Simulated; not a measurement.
# La2BiO2 under changes of volume

One of the cells (23.581 Å³/atom); the others are scaled copies at fixed shape and fractional positions:

```
Bi La O
1.0
    -2.03704    2.03704    7.10341
     2.03704   -2.03704    7.10341
     2.03704    2.03704   -7.10341
Bi La O
1 2 2
Direct
  0.00000 0.00000 0.00000
  0.33533 0.33533 0.00000
  0.66467 0.66467 0.00000
  0.25000 0.75000 0.50000
  0.75000 0.25000 0.50000
```

The cell comes from a database or a generator and needn't be the stable form of this composition.

```yaml
Program: an electronic-structure code
Functional: PBE
Potentials_or_basis: built-in PAW
Cutoff: "420 eV (not typed: the program's choice for these potentials)"
k_mesh: 9 × 9 × 9
Occupations: fermi-dirac, width 0.05 eV
Spin: no spin polarisation
```

```tsv
volume (Å³/atom)	energy over the lowest point (meV/atom)	pressure (GPa)	largest force (eV/Å)
22.166	35.90	7.3	0.965
22.637	17.90	5.0	0.642
23.109	6.35	2.9	0.343
23.581	0.56	1.0	0.066
24.052	0.00	-0.6	0.190
24.524	4.15	-2.1	0.427
24.996	?	?	?
```

Task: What does the run at 24.996 Å³/atom give?

Result: Energy over the lowest point 12.52 meV/atom; pressure -3.5 GPa; largest force 0.647 eV/Å.

Worked out: A Birch-Murnaghan fit of order 3 (a polynomial in V^(-2/3)) to the other rows has its minimum at 23.87 Å³/atom with B0 = V·E''(V) = 84 GPa and B' = 4.3 at fixed shape and positions, which overstates the stiffness. It gives 12.52 meV/atom at 24.996 Å³/atom, against the run's 12.52, and -dE/dV = -3.5 GPa, against -3.5.

Energies are extrapolated to zero smearing.

Caveats: an odd number of electrons without spin polarisation forces a metal; a magnetic or distorted state may lie lower.

Time and hardware: 7 timed runs behind this (PBE single point; inputs of 5 atoms) needed 9 to 13 s of wall time each (median 10 s), on 2 threads of Intel Xeon at 2.7 GHz. Launch command: `dft run input.yaml --threads 2 --pin off --max-ram 5120MiB --backend cpu --events-out ev --progress --plain --runs-dir out`. The hosts were shared, and the program was a development build.
